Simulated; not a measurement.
Here is a calculation.

Contents of input:

```
crystal:
  lattice:
    - [3.053, 0.0, 0.0]
    - [0.0, 3.053, 0.0]
    - [0.0, 0.0, 3.389]
  atoms:
    - { symbol: Ta, position: [0.5, 0.5, 0.5] }
    - { symbol: Ru, position: [0.0, 0.0, 0.0] }
hamiltonian:
  xc: r2scanh
  pseudopotentials: { kind: paw }
kpoints:
  mp_grid: { grid: [5, 5, 4] }
scf:
  occupations: { method: fermi_dirac, width: 0.05 }
output:
  forces: true
  stress: true
  eigenvalues: true
```

Problem. Predict the band gap on the k mesh.

Solution. None (metal or under the smearing width).

Problem. What does it give for the pressure?

Solution. -2.5 GPa.

Stress tensor (GPa, compression positive):
```
-3.82  0.00  0.00
 0.00 -3.82  0.00
 0.00  0.00  0.23
```

Caveat: the k mesh is coarse (spacing up to 0.46 Å⁻¹), so the values aren't converged, least of all with exact exchange; the PAW data sets come from PBE, with cores solved anew for the run's functional, which leaves a small shift of forces and pressure; the thresholds are loose for stress. Spin-orbit coupling is left out, which matters for the levels of Ta.

Timing: the r2SCANh single point behind this (2 atoms in its input) took 10 s on one NVIDIA H100 GPU, with 2 threads of AMD EPYC 7R13 (Zen 3). The host was shared with other jobs. The program was a development build.
